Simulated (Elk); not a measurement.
A run of Elk 11.2.3 (patched build) is set up as follows.

elk.in

```
tasks
  0
  33
  43
  53

xctype
  22

rgkmax
  10.0

gmaxvr
  20.0

lmaxapw
  10

lmaxo
  8

nrmtscf
  1.5

nxlo
  2

lorbcnd
  .true.

nempty
  8

epspot
  1e-06

epsengy
  1e-05

maxscl
  120

stype
  3

swidth
  0.001837466

tforce
  .true.

plot3d
  0 0 0
  1 0 0
  0 1 0
  0 0 1
  16 16 16

tshift
  .false.

sppath
  './'

avec
  0.00000000000 4.09261547753 4.09261547753
  4.09261547753 0.00000000000 4.09261547753
  4.09261547753 4.09261547753 0.00000000000

atoms
  2
  'Ti.in'
  1
  0.0000000000 0.0000000000 0.0000000000   0.000 0.000 0.000
  'C.in'
  1
  0.5000000000 0.5000000000 0.5000000000   0.000 0.000 0.000

ngridk
  11 11 11
```

File Ti.in:

```
 'Ti'                                       : spsymb
 'titanium'                                 : spname
  -22.0000                                  : spzn
   87256.20317                              : spmass
  0.426401E-06    2.1800    49.1981    500    : rminsp, rmt, rmaxsp, nrmt
   9                                        : nstsp
   1   0   1   2.00000  T                   : nsp, lsp, ksp, occsp, spcore
   2   0   1   2.00000  T
   2   1   1   2.00000  T
   2   1   2   4.00000  T
   3   0   1   2.00000  F
   3   1   1   2.00000  F
   3   1   2   4.00000  F
   3   2   2   2.00000  F
   4   0   1   2.00000  F
   1                                        : apword
    0.1500   0  F                           : apwe0, apwdm, apwve
   0                                        : nlx
   5                                        : nlorb
   0   2                                    : lorbl, lorbord
    0.1500   0  F                           : lorbe0, lorbdm, lorbve
    0.1500   1  F
   1   2                                    : lorbl, lorbord
    0.1500   0  F                           : lorbe0, lorbdm, lorbve
    0.1500   1  F
   2   2                                    : lorbl, lorbord
    0.1500   0  F                           : lorbe0, lorbdm, lorbve
    0.1500   1  F
   0   2                                    : lorbl, lorbord
    0.1500   0  F                           : lorbe0, lorbdm, lorbve
   -2.2872   0  T
   1   2                                    : lorbl, lorbord
    0.1500   0  F                           : lorbe0, lorbdm, lorbve
   -1.4164   0  T
```

File C.in:

```
 'C'                                        : spsymb
 'carbon'                                   : spname
  -6.00000                                  : spzn
   21894.16674                              : spmass
  0.816497E-06    1.6400    39.9481    300    : rminsp, rmt, rmaxsp, nrmt
   4                                        : nstsp
   1   0   1   2.00000  T                   : nsp, lsp, ksp, occsp, spcore
   2   0   1   2.00000  F
   2   1   1   1.00000  F
   2   1   2   1.00000  F
   1                                        : apword
    0.1500   0  F                           : apwe0, apwdm, apwve
   0                                        : nlx
   3                                        : nlorb
   0   2                                    : lorbl, lorbord
    0.1500   0  F                           : lorbe0, lorbdm, lorbve
    0.1500   1  F
   1   2                                    : lorbl, lorbord
    0.1500   0  F                           : lorbe0, lorbdm, lorbve
    0.1500   1  F
   0   2                                    : lorbl, lorbord
    0.1500   0  F                           : lorbe0, lorbdm, lorbve
   -0.5012   0  T
```

Potentials or basis: APW+lo converged.

The run is started by

```sh
$ OMP_NUM_THREADS=2 elk
```

Question: Estimate the band gap on the k mesh.

Answer: None (metal or under the smearing width).

Question: Predict the density of states at the Fermi level.

Answer: 0.26 states/eV per cell.

The PBEsol single point behind this (2 atoms in its input) needed 66 s of wall time on 2 threads of Arm Neoverse V2. The host was shared, so the time is rough.
